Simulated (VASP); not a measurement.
Wanted: the native input for a VASP 6.6.1 run.

| Property | Result |
| --- | --- |
| Task | single point |
| Functional | PBEsol |
| Potentials or basis | VASP PAW PBE potentials, release 64 (Ti_sv, Ta_pv) |
| Cutoff | 520 eV |
| k mesh | 18 × 18 × 10 |
| Occupations | gaussian, width 0.15 eV |
| Spin | no spin polarisation |
| Dipole correction | no |
| Further INCAR settings | ALGO = Fast; EDIFF = 1e-07; NBANDS = 18 |

The structure of TaTi lies in POSCAR:

```
TaTi
1.0
    1.6328756750     -2.1251807012      0.0000000000
    1.6328756750      2.1251807012      0.0000000000
    0.0000000000      0.0000000000      4.6841286900
Ti Ta
1 1
Direct
    0.5000000000      0.5000000000      0.5000000000
    0.0000000000      0.0000000000      0.0000000000
```

The cell comes from a database or a generator and needn't be the stable form of this composition.

The cell isn't the ideal one: strain -0.0750 x Voigt [0, 1, 0, 0, 0, 0], atoms carried along.

The input as run:

INCAR

```
SYSTEM = TaTi
ALGO = Fast
EDIFF = 1E-7
ENCUT = 520
GGA = PS
ISIF = 2
ISMEAR = 0
LASPH = .True.
LCHARG = .True.
LELF = .True.
LREAL = .False.
LVHAR = .True.
LWAVE = .False.
NBANDS = 18
NELM = 100
PREC = Accurate
SIGMA = 0.15
```

KPOINTS

```
k-points
0
Gamma
  18 18 10
  0 0 0
```

Potentials or basis: VASP PAW PBE potentials, release 64 (Ti_sv, Ta_pv).

Run with:

```sh
$ cat potpaw_PBE.64/Ti_sv/POTCAR potpaw_PBE.64/Ta_pv/POTCAR > POTCAR
$ mpirun -np 1 vasp_std > vasp.out
```

It gave:

```json
{
  "Pressure": "9.1 GPa",
  "Band gap on the k mesh": "none (metal or under the smearing width)"
}
```

Caveat: the PAW data sets were made with another functional, which shifts forces and pressure a little.

It took 7 min on 1 thread of Intel(R) Xeon(R) Platinum 8488C (Sapphire Rapids) (shared host), peak memory 0.42 GiB.
